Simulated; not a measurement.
## CsMgPH12O10, one structure, two calculations

Cell: a refined structure from the COD whose atoms were relaxed with PBE, the cell held.

Space group F-43m (No. 216); a = 10.0308 Å.

```csv
site,Wyckoff,site symmetry,x,y,z
Cs,4c,-43m,0.7500,0.2500,0.7500
Mg,4a,-43m,0.0000,0.0000,0.0000
H,48h,..m,0.2632,0.4416,0.5584
P,4d,-43m,0.2500,0.7500,0.2500
O16,24f,2.mm,0.2072,0.5000,0.5000
O22,16e,.3m,0.3398,0.6602,0.3398
```

One atom of each set is listed; the run and its k-mesh use a cell of 25 atoms with edges of 7.09, 7.09, 7.09 Å.

First run. Level of theory: DFT, PBE, plane waves and PAW, scalar-relativistic, 420 eV cutoff, Γ-centred 4×4×4 k-points, Fermi–Dirac smearing 0.02 eV.

| site | V_zz (10²¹ V/m²) | η |
| --- | --- | --- |
| H | 2.79 | 0.15 |
| O16 | -12.31 | 0.80 |
| O22 | 8.75 | 0.00 |

Second run. The same atoms and settings, except that the functional is r2SCAN and the cutoff is 500 eV.

Q: Given the first result, estimate the second.

A: 

```
site    V_zz     η  change of V_zz
   H    2.69  0.16           -0.10
 O16  -12.58  0.80           -0.27
 O22    8.92  0.00           +0.17
```

The largest change of V_zz is on O16, from -12.31 to -12.58. In per cent, |V_zz| changes by -4 on H, +2 on O (all sites that start above 0.5). Sites without a gradient aren't listed.

The lattice is static: at room temperature water may turn and average the couplings of its hydrogen. The entry's hydrogen positions were far off; the other atoms hardly move on relaxation.
For the second run: The largest force is 0.6 eV/Å, so the atoms aren't at the calculated equilibrium and relaxing them would move these values.

Run times: of two timed runs behind this (inputs of 25 atoms), the shorter took 45 s of wall time and the longer 91 s, on one thread of Intel Xeon Platinum 8259CL (Skylake/Cascade Lake). Launch command: `dft run input.yaml --threads 1 --pin off --max-ram 2560MiB --backend cpu --events-out ev --progress --plain --runs-dir out`. The hosts were shared, so the times are rough. The program was a development build.
